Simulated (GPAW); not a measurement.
Runs of GPAW 26.7.0 on TiAu. It takes space group P-6m2 (No. 187, hexagonal). The conventional cell has a = 2.986 Å, b = 2.986 Å, c = 4.554 Å, α = 90.00°, β = 90.00°, γ = 120.00°. Au (site symmetry -6m2) has 6 Ti at 2.86 Å and 6 Au at 2.99 Å as nearest neighbours. Ti (site symmetry -6m2) is surrounded by 6 Au at 2.86 Å and 6 Ti at 2.99 Å. Measurements of this composition are mostly on another form, of space group No. 51.

```tsv
task	level	potentials or basis	U	smearing	smearing order	band path	band points	gap on the mesh (eV)	pressure (GPa)
single point	PBE	GPAW PAW data sets (gpaw-data 1.2.1), pw	-	gaussian 0.05 eV	-	-	-	none	-0.7
band structure	LDA+U	the program's PAW data sets (release 1.2.1) made for this functional, pw	Au d U = 6 eV, Ti d U = 8 eV	methfessel-paxton 0.2 eV	1	GMKGALHA,LM,KH	100	-	-1.9
single point	r2SCAN+D3(BJ)	GPAW PAW data sets (gpaw-data 1.2.1), pw	-	methfessel-paxton 0.2 eV	1	-	-	none	-5.4
single point	RPBE	the program's PAW data sets (release 1.2.1) made for this functional, pw	-	gaussian 0.05 eV	-	-	-	none	(b)
single point	PBEsol	PAW data sets generated in the run's folder for this functional, pw	-	gaussian 0.1 eV	-	-	-	none	(a)
```

Alike in all rows: no spin polarisation; cell as given; k mesh 10 × 10 × 6; cutoff (eV) 600.

Q: Estimate the missing entries.

A: (a) -6.6; (b) 2.7.

Caveats: with these Cu and Au data sets, volumes or pressures lay over 1.5 % or 2 GPa off other programs in two to four cells of ten; this smearing can pin the Fermi level at a band edge (some runs); spin-orbit coupling is left out, which moves the levels of the heavy elements (some runs); U without spin polarisation on a metal has little footing (some runs); the U is typed as a test and isn't derived for this compound (some runs); the PAW data sets were made with another functional, which shifts forces and pressure a little (some runs); pairwise dispersion overbinds metals, which lowers pressure and volume (some runs).

A k mesh can miss the band edges, and the runs leave out spin-orbit coupling on Au.

A gap of «none» marks a metal or a gap under the smearing width.

Wall time of the runs with 2 atoms in the input: RPBE single point, 39 s; PBE single point, 39 s; PBEsol single point, 43 s; LDA+U band structure, 2 min; r2SCAN+D3(BJ) single point, 2.2 min. They ran on one thread of Arm Neoverse V1. The times give a sense of scale, and aren't a controlled comparison. The hosts were shared, so the times are rough.
